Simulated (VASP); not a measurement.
A calculation with VASP 6.6.1 of GaSe (ASE script, structure typed inline):

run.py

```python
from ase import Atoms
from ase.calculators.vasp import Vasp
from ase.dft.bandgap import bandgap

atoms = Atoms(
    ['Se', 'Se', 'Ga', 'Ga'],
    cell=[[1.8870902652, 1.0895120726, 8.7046986292], [-1.8870902652, 1.0895120726, 8.7046986292], [0.0, -2.1790241452, 8.7046986292]],
    scaled_positions=[[0.57597467, 0.57597467, 0.57597467], [0.75767237, 0.75767237, 0.75767237], [0.95353952, 0.95353952, 0.95353952], [0.04681344, 0.04681344, 0.04681344]],
    pbc=True,
)
calc = Vasp(
    directory='calc',
    xc='pbe',
    pp='PBE',
    setups='minimal',
    prec='Accurate',
    encut=500,
    ediff=1e-06,
    ismear=0,
    sigma=0.1,
    lreal=False,
    lasph=True,
    nelm=60,
    algo='Normal',
    isif=2,
    lwave=False,
    lcharg=False,
    kpts=[8, 8, 8],
    gamma=True,
)
atoms.calc = calc

print('energy (eV):', atoms.get_potential_energy())
print('free energy (eV):', atoms.get_potential_energy(force_consistent=True))
print('forces (eV/A):')
print(atoms.get_forces())
print('stress (eV/A^3, Voigt):', atoms.get_stress())
print('Fermi level (eV):', calc.get_fermi_level())
gap, top, bottom = bandgap(calc)
print('band gap (eV):', gap, 'from (spin, k, band)', top, 'to', bottom)
```

Potentials or basis: VASP PAW PBE potentials, release 64 (Se, Ga).

Command:

```console
$ python run.py
```

Measurements of this composition are mostly on another form, of space group No. 187.

**Question.** Write the same calculation in another form: native input, structure from a POSCAR.

**Answer.** As run:

Contents of INCAR:

```
PREC     = Accurate       # precision mode
ENCUT    = 500            # plane-wave cutoff, eV
EDIFF    = 1E-6           # SCF threshold, eV
ISMEAR   = 0              # smearing method
SIGMA    = 0.1            # smearing width, eV
LREAL    = F              # projectors in reciprocal space
LASPH    = T              # aspherical terms in the spheres
NELM     = 100            # most SCF steps
ALGO     = Normal         # electronic algorithm
ISIF     = 2              # what is computed and relaxed
LWAVE    = F              # write WAVECAR
LCHARG   = T              # write CHGCAR
GGA      = PE             # functional
LELF     = T              # ELF
LVHAR    = T            
NBANDS   = 17             # bands
```

Contents of KPOINTS:

```
Automatic mesh
0
Gamma
  8 8 8
```

POSCAR

```
GaSe
1.0
    1.8870902652      1.0895120726      8.7046986292
   -1.8870902652      1.0895120726      8.7046986292
    0.0000000000     -2.1790241452      8.7046986292
Se Ga
2 2
Cartesian
    0.0000000000      0.0000000000     15.0410577612
    0.0000000000      0.0000000000     19.7859289216
    0.0000000000      0.0000000000     24.9008224579
    0.0000000000      0.0000000000      1.2224906610
```

Potentials or basis: VASP PAW PBE potentials, release 64 (Se, Ga).

Run with:

```console
$ cat potpaw_PBE.64/Se/POTCAR potpaw_PBE.64/Ga/POTCAR > POTCAR
$ mpirun -np 1 vasp_std > vasp.out
```

Both were run:

|  | ASE script, structure typed inline | native input, structure from a POSCAR |
| --- | --- | --- |
| Pressure | 2.3 GPa | 2.3 GPa |
| Largest force | 0.370 eV/Å | 0.370 eV/Å |
| Band gap on the k mesh | 1.35 eV, direct | 1.35 eV, direct |

Keys that steer only the numerical path or the files written may differ.

Of two timed runs behind this (PBE single point; inputs of 4 atoms), the shorter took 5.2 min of wall time and the longer 5.5 min, on one MPI rank of Intel Xeon Platinum 8559C (Emerald Rapids). The hosts were shared, so the times are rough.
